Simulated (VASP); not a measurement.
A run of VASP 6.6.1:

The input INCAR:

```
PREC     = Accurate       # precision mode
ENCUT    = 600            # plane-wave cutoff, eV
EDIFF    = 1E-6           # SCF threshold, eV
ISMEAR   = 0              # smearing method
SIGMA    = 0.02           # smearing width, eV
LREAL    = False          # projectors in reciprocal space
LASPH    = True           # aspherical terms in the spheres
NELM     = 100            # most SCF steps
ALGO     = Fast           # electronic algorithm
ISIF     = 3              # what is computed and relaxed
LWAVE    = False          # write WAVECAR
LCHARG   = False          # write CHGCAR
GGA      = CA             # functional
IBRION   = 2              # ionic algorithm
NSW      = 100            # ionic steps
EDIFFG   = -0.002         # ionic threshold
```

Contents of KPOINTS:

```
Automatic mesh
0
Gamma
  6 6 6
```

Contents of POSCAR:

```
CaTiO3
1.0
    3.8050381297      0.0000000000      0.0000000000
    0.0000000000      3.8050381297      0.0000000000
    0.0000000000      0.0000000000      3.8050381297
Ca Ti O
1 1 3
Direct
    0.5000000000      0.5000000000      0.5000000000
    0.0000000000      0.0000000000      0.0000000000
    0.0000000000      0.5000000000      0.0000000000
    0.0000000000      0.0000000000      0.5000000000
    0.5000000000      0.0000000000      0.0000000000
```

Potentials or basis: VASP PAW LDA potentials, release 64 (Ca_sv, Ti_sv, O).

Launch:

```bash
$ cat potpaw_LDA.64/Ca_sv/POTCAR potpaw_LDA.64/Ti_sv/POTCAR potpaw_LDA.64/O/POTCAR > POTCAR
$ mpirun -np 1 vasp_std > vasp.out
```

Hardware: 1 thread of AMD EPYC 9R45 (Zen 5), on a shared host.

**Question.** Estimate the wall time of this run.

**Answer.** It took 120 s on 1 thread of AMD EPYC 9R45 (Zen 5) (shared host), peak memory 0.14 GiB. Counts: scf iterations 127, k points 20, ion steps 4.
